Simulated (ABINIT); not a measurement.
Crystal: CoIr.

```
Ir Co
1.0
     1.32421    0.76453    4.16478
    -1.32421    0.76453    4.16478
     0.00000   -1.52907    4.16478
Ir Co
1 1
Direct
  0.50000 0.50000 0.50000
  0.00000 0.00000 0.00000
```

The cell comes from a database or a generator and needn't be the stable form of this composition.

| Item | Value |
| --- | --- |
| Program | ABINIT 10.8.3 (patched build) |
| Task | relaxation of cell and atoms |
| Functional | PBEsol |
| Potentials or basis | JTH PAW PBE v2.0 |
| Cutoff | 707 eV |
| k mesh | 7 × 7 × 7 |
| Occupations | fermi-dirac, width 0.05 eV |
| Spin | collinear spin, ferromagnetic start |
| Starting moments | [0.6, 2.0] μB |

At the start: pressure -5.6 GPa; volume 12.65 Å³/atom.

Where does the relaxation end?

Over 6 steps the energy falls by 4.7 meV/atom and the volume is 12.39 Å³/atom (-2.0 %); space group R-3m (No. 166, to 0.05 Å); moment 1.26 μB per cell.

Step by step:
| step | energy change (eV) | largest force (eV/Å) | pressure (GPa) | volume (Å³) |
| --- | --- | --- | --- | --- |
| 1 | 0.0000 | 0.0000 | -5.65 | 25.30 |
| 2 | -0.0092 | 0.0000 | -0.90 | 24.86 |
| 3 | -0.0094 | 0.0000 | 0.05 | 24.78 |
| 4 | -0.0094 | 0.0000 | 0.00 | 24.79 |
| 5 | -0.0094 | 0.0000 | -0.01 | 24.79 |
| 6 | -0.0094 | 0.0000 | 0.00 | 24.79 |

Final structure:
```cif
data_structure
_symmetry_space_group_name_H-M 'P 1'
_symmetry_Int_Tables_number 1
_cell_length_a 4.4094
_cell_length_b 4.4094
_cell_length_c 4.4094
_cell_angle_alpha 34.695
_cell_angle_beta 34.695
_cell_angle_gamma 34.695
_cell_volume 24.79
loop_
_atom_site_label
_atom_site_type_symbol
_atom_site_fract_x
_atom_site_fract_y
_atom_site_fract_z
_atom_site_occupancy
Ir1 Ir 0.50000 0.50000 0.50000 1
Co1 Co 0.00000 0.00000 0.00000 1
```

Caveat: the k mesh is coarse (spacing up to 0.40 Å⁻¹), so the values aren't converged; small starting moments can end in a higher magnetic state in this program; the PAW data sets were made with another functional, which shifts forces and pressure a little; the atomic spheres overlap.

Timing: the PBEsol cell relaxation behind this (2 atoms in its input) took 8.7 min on 4 MPI ranks of Arm Neoverse V1. Command: `mpirun --bind-to none -np 4 abinit run.abi > log 2>&1`. The host was shared, so the time is rough.
